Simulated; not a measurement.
The system is TaSe2.

```
CELL_PARAMETERS angstrom
3.50985 0.00000 0.00000
-1.75492 3.03962 0.00000
0.00000 0.00000 6.59960
ATOMIC_POSITIONS crystal
Ta 0.00000 0.00000 0.00000
Se 0.33333 0.66667 0.24661
Se 0.66667 0.33333 0.75339
```

The cell is a database's computed one.

- Program: an electronic-structure code
- Task: relaxation of cell and atoms
- Functional: PBE
- Potentials or basis: built-in PAW
- Cutoff: 420 eV (not typed: the program's choice for these potentials)
- k mesh: 9 × 9 × 4
- Occupations: fermi-dirac, width 0.05 eV
- Spin: no spin polarisation

At the start: volume 23.47 Å³/atom.

Task: How do energy, volume and symmetry change on relaxing?

Result: It ends after 6 steps and the volume is 24.11 Å³/atom (+2.7 %); space group P-3m1 (No. 164, to 0.05 Å).

The path:
```
step  energy change (eV)  largest force (eV/Å)  volume (Å³)
   1              0.0000                0.3030        70.41
   2             -0.0090                0.0058        70.55
   3             -0.0102                0.0141        70.99
   4             -0.0110                0.0066        71.89
   5             -0.0110                0.0004        72.34
   6             -0.0114                0.0005        72.34
```

Final structure:
```yaml
crystal:
  lattice:
    - [3.49350, 0.00000, 0.00000]
    - [-1.74675, 3.02546, 0.00000]
    - [0.00000, 0.00000, 6.84443]
  atoms:
    - { symbol: Ta, position: [0.00000, 0.00000, 0.00000] }
    - { symbol: Se, position: [0.33333, 0.66667, 0.24237] }
    - { symbol: Se, position: [0.66667, 0.33333, 0.75763] }
```

Caveat: the plane-wave basis is chosen anew once the cell has moved, so the energies of steps on either side of that aren't comparable; this functional lacks dispersion, which binds the layers, so the pressure and a relaxed spacing across them are unreliable.

Cost: the PBE cell relaxation behind this (3 atoms in its input) took 19 s (wall time) on 2 threads of Intel Xeon Platinum 8259CL (Skylake/Cascade Lake), with a peak memory of 0.47 GiB. Launch command: `dft run input.yaml --threads 2 --pin off --max-ram 5632MiB --backend cpu --events-out ev --progress --plain --runs-dir out`. The host was shared, so the time is rough. The program was a development build.
